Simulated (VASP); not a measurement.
Here is a VASP 6.6.1 calculation.

Contents of INCAR:

```
SYSTEM = SnPd3
ALGO = Normal ; EDIFF = 1E-8
ENCUT = 520 ; GGA = PE
ISIF = 2 ; ISMEAR = -1
LASPH = .True. ; LCHARG = .False.
LEFG = .True. ; LREAL = .False.
LWAVE = .False. ; NBANDS = 30
NELM = 100 ; PREC = Accurate
SIGMA = 0.05
```

KPOINTS

```
k-points
0
Gamma
  10 10 10
  0 0 0
```

Contents of POSCAR:

```
SnPd3
1.0
    3.9670000000      0.0000000000      0.0000000000
    0.0000000000      3.9670000000      0.0000000000
    0.0000000000      0.0000000000      3.9670000000
Sn Pd
1 3
Direct
    0.0000000000      0.0000000000      0.0000000000
    0.5000000000      0.5000000000      0.0000000000
    0.0000000000      0.5000000000      0.5000000000
    0.5000000000      0.0000000000      0.5000000000
```

Potentials or basis: VASP PAW PBE potentials, release 64 (Sn_d, Pd).

Run with:

```sh
$ cat potpaw_PBE.64/Sn_d/POTCAR potpaw_PBE.64/Pd/POTCAR > POTCAR
$ mpirun -np 1 vasp_std > vasp.out
```

**Question.** Estimate the pressure.

**Answer.** 9.4 GPa.

**Question.** Predict the band gap on the k mesh.

**Answer.** None (metal or under the smearing width).

Electric field gradients, principal values (V/Å²):
```
atom     Vxx     Vyy      Vzz
1 Sn   0.000   0.000    0.000
2 Pd  29.048  29.048  -58.096
3 Pd  29.048  29.048  -58.096
4 Pd  29.048  29.048  -58.096
```

Run time: the VASP run behind this (4 atoms in its input) took 80 s of wall time on one MPI rank of Intel Xeon Platinum 8488C (Sapphire Rapids). The host was shared with other jobs, which can slow a run.
